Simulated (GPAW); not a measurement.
MnAu2, 3 atoms in the cell. The structure is tetragonal, space group I4/mmm (No. 139). Conventional cell: a = 3.363 Å, b = 3.363 Å, c = 8.592 Å, α = 90.00°, β = 90.00°, γ = 90.00°. Au (site symmetry 4mm) is surrounded by 5 Au at 2.58 to 2.93 Å and 4 Mn at 2.70 Å. Around Mn (site symmetry 4/mmm) lie 10 Au at 2.70 to 3.01 Å. 

- Program: GPAW 26.7.0
- Task: hyperfine couplings
- Functional: PBEsol
- Potentials or basis: PAW data sets generated in the run's folder for this functional
- Cutoff: 600 eV
- Basis: pw
- k mesh: 6 × 6 × 6
- Occupations: methfessel-paxton, width 0.025 eV
- Spin: collinear spin, ferromagnetic start
- Starting moments: [0.0, 0.0, 4.0] μB
- Smearing order: 1
- Maxiter: 60

Potentials or basis: PAW data sets generated in the run's folder for this functional, pw.

The run is started by

```sh
$ gpaw-setup -f PBEsol Au Mn
$ OMP_NUM_THREADS=1 python run.py
```

Hardware: 1 thread of Arm Neoverse V1, on a shared host.

**Question.** Estimate the wall time of this run.

**Answer.** Wall time 2.3 min on 1 thread of Arm Neoverse V1, on a shared host, peak memory 0.25 GiB. Counts: scf iterations 13, plane waves 1654, bands 35, k points 30.
